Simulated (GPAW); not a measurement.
Runs of GPAW 26.7.0 on ZrSeS. The cell holds a slab with vacuum, 6 atoms: a = 3.750 Å, b = 3.750 Å, c = 24.232 Å, α = 90.00°, β = 90.00°, γ = 120.00°. 

| task | level | potentials or basis | cell | series job | gap on the mesh (eV) | work function (eV) |
| --- | --- | --- | --- | --- | --- | --- |
| relaxation of the atoms | BEEF-vdW | GPAW PAW data sets (gpaw-data 1.2.1), pw | atoms relaxed from: the (0 0 1) slab of ZrSeS, cut from the database cell, not relaxed | - | 0.86 | 5.80 |
| relaxation of the atoms | PBEsol | PAW data sets generated in the run's folder for this functional, pw | atoms relaxed from: the (0 0 1) slab of ZrSeS, cut from the database cell, not relaxed | - | 0.73 | 5.48 |
| relaxation of the atoms | PBE | GPAW PAW data sets (gpaw-data 1.2.1), pw | atoms relaxed from: the (0 0 1) slab of ZrSeS, cut from the database cell, not relaxed | - | 0.78 | 5.46 |
| relaxation of the atoms | vdW-DF-cx | GPAW PAW data sets (gpaw-data 1.2.1), pw | atoms relaxed from: the (0 0 1) slab of ZrSeS, cut from the database cell, not relaxed | - | 0.76 | 5.60 |
| relaxation of the atoms | LDA | the program's PAW data sets (release 1.2.1) made for this functional, pw | atoms relaxed from: the (0 0 1) slab of ZrSeS, cut from the database cell, not relaxed | - | (b) | 5.61 |
| relaxation of the atoms | RPBE | the program's PAW data sets (release 1.2.1) made for this functional, pw | atoms relaxed from: the (0 0 1) slab of ZrSeS, cut from the database cell, not relaxed | - | 0.81 | (a) |

Alike in all rows: no spin polarisation; k mesh 5 × 5 × 1; cutoff (eV) 450; smearing fermi-dirac 0.05 eV; the mesh is coarse, so values aren't converged.

Task: Fill in the values left out.

Result: (a) 5.40; (b) 0.72.

Caveats: the Fermi level lies in a gap; the real-space grid changes only in steps as the cell moves; without dispersion, layers of such crystals drift apart on relaxing, which shifts levels and gaps (some runs).

A k mesh can miss the band edges, and the runs leave out spin-orbit coupling on Se, Zr.

Wall-clock times with 6 atoms in the input: LDA relaxation, 5.8 min; PBEsol relaxation, 6.3 min; BEEF-vdW relaxation, 6.3 min; PBE relaxation, 6.5 min; vdW-DF-cx relaxation, 7.1 min; RPBE relaxation, 9.1 min. They ran on one thread of Arm Neoverse V1. This isn't a like-for-like benchmark. The hosts were shared with other jobs.
